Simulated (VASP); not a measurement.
A calculation with VASP 6.6.1 of Ti2O (native input, structure from a POSCAR):

Contents of INCAR:

```
ALGO = Fast
EDIFF = 1E-6
ENCUT = 500
GGA = RP
ISIF = 2
ISMEAR = 0
LASPH = T
LCHARG = F
LREAL = F
LWAVE = F
NBANDS = 14
NELM = 80
PREC = Accurate
SIGMA = 0.05
```

The input KPOINTS:

```
k-points
0
Gamma
  10 10 6
```

POSCAR

```
Ti2O
2.9194
    1.000000000000      0.000000000000      0.000000000000
   -0.500000000000      0.866025403782      0.000000000000
    0.000000000000      0.000000000000      1.614372816332
Ti O
2 1
Direct
    0.3333333333      0.6666666667      0.7212600000
    0.6666666667      0.3333333333      0.2787400000
    0.0000000000      0.0000000000      0.0000000000
```

Potentials or basis: VASP PAW PBE potentials, release 64 (Ti, O).

Command:

```console
$ cat potpaw_PBE.64/Ti/POTCAR potpaw_PBE.64/O/POTCAR > POTCAR
$ mpirun -np 1 vasp_std > vasp.out
```

Write the same calculation in another form: ASE script, structure from a POSCAR.

As run:

The input run.py:

```python
from ase.calculators.vasp import Vasp
from ase.dft.bandgap import bandgap
from ase.io import read

atoms = read('POSCAR')
calc = Vasp(
    directory='calc',
    xc='rpbe',
    pp='PBE',
    setups='minimal',
    prec='Accurate',
    encut=500,
    ediff=1e-06,
    ismear=0,
    sigma=0.05,
    lreal=False,
    lasph=True,
    nelm=100,
    algo='Fast',
    isif=2,
    lwave=False,
    lcharg=False,
    kpts=[10, 10, 6],
    gamma=True,
)
atoms.calc = calc

print('energy (eV):', atoms.get_potential_energy())
print('free energy (eV):', atoms.get_potential_energy(force_consistent=True))
print('forces (eV/A):')
print(atoms.get_forces())
print('stress (eV/A^3, Voigt):', atoms.get_stress())
print('Fermi level (eV):', calc.get_fermi_level())
gap, top, bottom = bandgap(calc)
print('band gap (eV):', gap, 'from (spin, k, band)', top, 'to', bottom)
```

File POSCAR:

```
Ti2O
1.0
    2.9194000000      0.0000000000      0.0000000000
   -1.4597000000      2.5282745638      0.0000000000
    0.0000000000      0.0000000000      4.7130000000
Ti O
2 1
Direct
    0.3333333333      0.6666666667      0.7212600000
    0.6666666667      0.3333333333      0.2787400000
    0.0000000000      0.0000000000      0.0000000000
```

Potentials or basis: VASP PAW PBE potentials, release 64 (Ti, O).

Run with:

```sh
$ python run.py
```

Both were run:

|  | native input, structure from a POSCAR | ASE script, structure from a POSCAR |
| --- | --- | --- |
| Pressure | 15.1 GPa | 15.2 GPa |
| Largest force | 0.689 eV/Å | 0.689 eV/Å |
| Band gap on the k mesh | none (metal or under the smearing width) | none (metal or under the smearing width) |

Keys that steer only the numerical path or the files written may differ.

Caveat: so large a pressure means that the cell lies far from this level's equilibrium, or that cutoff or potentials fall short; the potentials were made for another functional, which shifts forces and pressure; semilocal functionals often make such compounds metallic where correlation or magnetic order opens a gap, which also shifts bond lengths.

Time and hardware: two timed runs behind this (RPBE single point; inputs of 3 atoms) took 22 s of wall time each, on one MPI rank of Intel Xeon Platinum 8559C (Emerald Rapids). The hosts were shared with other jobs.
